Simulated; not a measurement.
Space group Pm-3m (No. 221). a = 4.553 Å, b = 4.553 Å, c = 4.553 Å, α = 90.00°, β = 90.00°, γ = 90.00°
```tsv
atom	site	symmetry	x	y	z
Cs	1a	m-3m	0.0000	0.0000	0.0000
Cd	1b	m-3m	0.5000	0.5000	0.5000
F	3c	4/mm.m	0.0000	0.5000	0.5000
```

Equation of state of this CsCdF$_{3}$ structure (not necessarily the ground state), with shape and atoms relaxed at each volume where symmetry leaves them free. Computed with an electronic-structure code, DFT PBE, scalar-relativistic, plane waves, PAW.

Settings: cutoff 420 eV, Γ-centred mesh 6×6×6 on the computed 5-atom cell, Gaussian smearing of 0.02 eV; no spin polarisation.

```json
{"V (Å³/atom)": "16.613", "E − E(largest V) (meV/atom)": "32.92", "P (GPa)": "9.34", "gap on mesh (eV)": "3.54"}
{"V (Å³/atom)": "17.179", "E − E(largest V) (meV/atom)": "5.33", "P (GPa)": "6.35", "gap on mesh (eV)": "3.48"}
{"V (Å³/atom)": "17.746", "E − E(largest V) (meV/atom)": "-12.57", "P (GPa)": "3.86", "gap on mesh (eV)": "3.41"}
{"V (Å³/atom)": "18.312", "E − E(largest V) (meV/atom)": "-22.44", "P (GPa)": "1.78", "gap on mesh (eV)": "3.35"}
{"V (Å³/atom)": "18.879", "E − E(largest V) (meV/atom)": "-25.52", "P (GPa)": "0.03", "gap on mesh (eV)": "3.28"}
{"V (Å³/atom)": "19.445", "E − E(largest V) (meV/atom)": "-22.96", "P (GPa)": "-1.43", "gap on mesh (eV)": "3.21"}
{"V (Å³/atom)": "20.011", "E − E(largest V) (meV/atom)": "-15.74", "P (GPa)": "-2.65", "gap on mesh (eV)": "3.15"}
{"V (Å³/atom)": "20.766", "E − E(largest V) (meV/atom)": "0.00", "P (GPa)": "-3.97", "gap on mesh (eV)": "3.06"}
```

Q: Fit a third-order Birch–Murnaghan equation to E(V).

A: V0 = 18.89 Å³/atom, B0 = 53 GPa, B0' = 4.9.

Spin-orbit coupling is left out, which matters for the bands of heavy elements.

Symmetry holds off the tilts and polar distortions that many cubic perovskites undergo.

Wall times with 5 atoms in the input, where recorded: PBE single point (7 runs), 2.7 to 4.3 s each; PBE cell relaxation, 22 s. They ran on one thread of Intel Xeon Platinum 8488C (Sapphire Rapids). Launch command: `dft run input.yaml --threads 1 --pin off --max-ram 2560MiB --backend cpu --events-out ev --progress --plain --runs-dir out`. This isn't a like-for-like benchmark. The hosts were shared, and the program was a development build.
